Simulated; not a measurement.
Screening insulators for a gate stack

Plane-wave DFT, PBE, scalar-relativistic PAW potentials, cutoff 420 eV, no spin-orbit coupling; no spin polarisation. Relaxed crystals; ε∞, Born charges and zone-centre modes by linear response, the static permittivity ε0 as ε∞ plus the sum over polar modes (harmonic, 0 K, means of the diagonal; stability checked at Γ only), gaps on the k mesh. A strong mode gives over 5 % of ε0 − ε∞. A star marks a structure that wasn't matched here to a measured phase, so it may never have been made and needn't be stable; unstarred phases aren't always the most stable ones.

| crystal | k mesh | gap (eV) | ε∞ | largest Born charge (e) | lowest strong polar mode (cm⁻¹) | ε0 |
| --- | --- | --- | --- | --- | --- | --- |
| YOF (R-3m) | 6×6×6 | 4.98 | 3.41 | 3.68 | 212 | 14.1 |
| Si₂N₂O (Cmc2_1) | 6×6×6 | 4.91 | 3.38 | 3.34 | 353 | 6.3 |
| AlN (P6_3mc) | 12×12×6 | 4.03 | 4.55 | 2.58 | 594 | 8.8 |
| ScAl₃N₄ (P-43m)* | 6×6×6 | 3.26 | 5.37 | 2.81 | 584 | 10.2 |
| BN (F-43m) | 12×12×12 | 4.46 | 4.61 | 1.91 | 1026 | 7.0 |
| MgO (Fm-3m) | 10×10×10 | 4.46 | 3.24 | 2.00 | 365 | 11.2 |

The lattice part ε0 − ε∞ is a sum over polar modes of terms that go as (mode charge)²/(Mω² V), with M the moving mass and V the cell volume. Mω² is the mode's spring constant, so weak springs, large Born charges and dense packing raise it. It is largest in YOF (R-3m) (10.7), which also has the lowest strong polar mode.

Q: How thick may each film be at an equivalent oxide thickness of 1 nm, and which holds back direct tunnelling best?

A: A film of permittivity κ = ε0 and thickness t has the capacitance of SiO₂ (κ = 3.9) of thickness t × 3.9/κ, so t = κ/3.9 nm: YOF (R-3m) 3.6 nm, Si₂N₂O (Cmc2_1) 1.6 nm, AlN (P6_3mc) 2.3 nm, ScAl₃N₄ (P-43m)* 2.6 nm, BN (F-43m) 1.8 nm, MgO (Fm-3m) 2.9 nm. The tunnelling current falls as exp(−2t√(2m*Φ)/ħ), so at fixed capacitance the exponent goes as κ√(m*Φ). Band offsets and tunnelling masses weren't computed; with a barrier in proportion to the gap and equal masses the measure is κ√E_g: YOF (R-3m) 31, MgO (Fm-3m) 24, ScAl₃N₄ (P-43m)* 18, AlN (P6_3mc) 18, BN (F-43m) 15, Si₂N₂O (Cmc2_1) 14. By it YOF (R-3m) leads, with the highest κ too. A real choice also needs offsets of over 1 eV to both bands of the channel, stability against it, and few traps; Kohn–Sham gaps are too small and ε∞ somewhat too large, and films are often amorphous or of another phase.

Cost: about 29 core-minutes for the runs cited, on AMD EPYC 9R45 (Zen 5), AMD EPYC (Zen 3), Arm Neoverse V2 and other processors (shared hosts).